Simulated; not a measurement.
What does the program print for the nuclei with this input?

The cell is a computed structure from the Materials Project (it need not be an observed phase), atoms as given.

```yaml
crystal:
  lattice:
    - [7.970725, -2.585664, 0.0]
    - [7.970725, 2.585664, 0.0]
    - [-3.540502, 0.0, 6.995257]
  atoms:
    - { symbol: Ca, position: [0.215549, 0.784451, 0.25] }
    - { symbol: Ca, position: [0.784451, 0.215549, 0.75] }
    - { symbol: Ge, position: [0.0, 0.5, 0.0] }
    - { symbol: Ge, position: [0.5, 0.0, 0.5] }
    - { symbol: P, position: [0.394766, 0.887846, 0.753158] }
    - { symbol: P, position: [0.112154, 0.605234, 0.746842] }
    - { symbol: P, position: [0.605234, 0.112154, 0.246842] }
    - { symbol: P, position: [0.887846, 0.394766, 0.253158] }
    - { symbol: O, position: [0.161376, 0.143809, 0.882479] }
    - { symbol: O, position: [0.856191, 0.838624, 0.617521] }
    - { symbol: O, position: [0.838624, 0.856191, 0.117521] }
    - { symbol: O, position: [0.143809, 0.161376, 0.382479] }
    - { symbol: O, position: [0.654733, 0.642613, 0.871759] }
    - { symbol: O, position: [0.357387, 0.345267, 0.628241] }
    - { symbol: O, position: [0.345267, 0.357387, 0.128241] }
    - { symbol: O, position: [0.642613, 0.654733, 0.371759] }
    - { symbol: O, position: [0.481062, 0.971123, 0.708639] }
    - { symbol: O, position: [0.028877, 0.518938, 0.791361] }
    - { symbol: O, position: [0.518938, 0.028877, 0.291361] }
    - { symbol: O, position: [0.971123, 0.481062, 0.208639] }
    - { symbol: O, position: [0.284256, 0.804292, 0.58677] }
    - { symbol: O, position: [0.195708, 0.715744, 0.91323] }
    - { symbol: O, position: [0.715744, 0.195708, 0.41323] }
    - { symbol: O, position: [0.804292, 0.284256, 0.08677] }
kpoints:
  mp_grid: { grid: [5, 5, 3] }
scf:
  occupations: { method: fermi_dirac, width: 0.02 }
hamiltonian:
  xc: r2scan
  pseudopotentials: { kind: paw }
output:
  forces: true
  stress: true
  populations: true
  efg:
    quadrupole_moments_barn: { Ca: -0.0408, Ge: -0.196, O: -0.02558 }
    contact_densities: true
```

```sh
dft run input.yaml --threads 1 --pin off --max-ram 2560MiB --backend cpu --events-out ev --progress --plain --runs-dir out
```

Of the output, the block on the nuclei alone is shown; the set-up, the SCF iterations, energies, forces and stress are cut. One atom of each set with nearly equal values is shown.

```
--- PAW observables at the nuclei: V_zz in 10²¹ V/m², potentials from the cell's mean, atoms counted from 1 ---
  atom   1  Ca V_zz =    -3.614508   η = 0.7584   by run symmetry: allowed   C_q = +3.5659 MHz
            electrostatic potential = -2213.104282 V   contact ρ = 41202.432730 e/Å³
  atom   3  Ge V_zz =    -5.745062   η = 0.2417   by run symmetry: allowed   C_q = +27.2273 MHz
            electrostatic potential = -4318.100782 V   contact ρ = 210009.678574 e/Å³
  atom   5  P  V_zz =    -3.266581   η = 0.1236   by run symmetry: allowed
            electrostatic potential = -1488.927653 V   contact ρ = 15982.178875 e/Å³
  atom   9  O  V_zz =   +11.613461   η = 0.5416   by run symmetry: allowed   C_q = -7.1832 MHz
            electrostatic potential = -620.995614 V   contact ρ = 2150.663095 e/Å³
  atom  13  O  V_zz =   +11.485972   η = 0.5830   by run symmetry: allowed   C_q = -7.1043 MHz
            electrostatic potential = -620.980003 V   contact ρ = 2150.755625 e/Å³
  atom  17  O  V_zz =   +13.440076   η = 0.4636   by run symmetry: allowed   C_q = -8.3130 MHz
            electrostatic potential = -621.282880 V   contact ρ = 2150.246168 e/Å³
  atom  21  O  V_zz =    +8.173982   η = 0.3204   by run symmetry: allowed   C_q = -5.0558 MHz
            electrostatic potential = -622.066513 V   contact ρ = 2151.968859 e/Å³
```

Hardware: 1 thread of Intel Xeon 6975P-C (Granite Rapids) (x86_64; 16 cores open to the job, memory cap 2.5 GiB, no GPU), a shared host with a load of 0.6 a core. Wall time 86 s, CPU time 86 s, peak memory 2 GiB.

At this cell the r2SCAN pressure is -6 GPa, so with r2SCAN the cell would shrink if it were relaxed. The entry's cell may itself be off. The largest force is 0.5 eV/Å, so the atoms aren't at the calculated equilibrium and relaxing them would move these values.
